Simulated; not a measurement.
Runs of the program on KF (Carobbiite). The structure is cubic, space group Fm-3m (No. 225). Conventional cell: a = 5.344 Å, b = 5.344 Å, c = 5.344 Å, α = 90.00°, β = 90.00°, γ = 90.00°. Around K (site symmetry m-3m) lie 6 F at 2.67 Å. F (site symmetry m-3m) has 6 K at 2.67 Å as nearest neighbours.

| task | level | potentials or basis | k mesh | cutoff (eV) | basis error allowed | gap on the mesh (eV) | pressure (GPa) | V0 of scaled cells (Å³/atom) | B0 (GPa) |
| --- | --- | --- | --- | --- | --- | --- | --- | --- | --- |
| single point | HSE06 | all-electron PAW datasets made for the crystal | 6 × 6 × 6 | 310 | - | 8.18 | 0.5 | - | - |
| equation of state | r2SCAN | all-electron LAPW, scalar-relativistic | 9 × 9 × 9 | - | 0.001 eV/atom | - | - | 18.80 | (b) |
| equation of state | PBEsol | all-electron LAPW, scalar-relativistic | 9 × 9 × 9 | - | 0.001 eV/atom | - | - | 18.68 | (a) |
| single point | PBE0 | all-electron PAW datasets made for the crystal | 6 × 6 × 6 | 310 | - | (c) | 0.4 | - | - |

Alike in all rows: no spin polarisation; cell as given; smearing fermi-dirac 0.05 eV.

Problem. Fill in the values left out.

Solution. (a) 33; (b) 35; (c) 8.95.

Runs at the PBE level aren't shown here.

Wall-clock times with 2 atoms in the input: PBEsol equation of state, 39 s; r2SCAN equation of state, 45 s; PBE0 single point, 63 s; HSE06 single point, 77 s. They ran on one thread of AMD EPYC 7R43 (Zen 3) or Intel Xeon Platinum 8375C (Ice Lake). The times give a sense of scale, and aren't a controlled comparison. The hosts were shared with other jobs. The program was a development build.
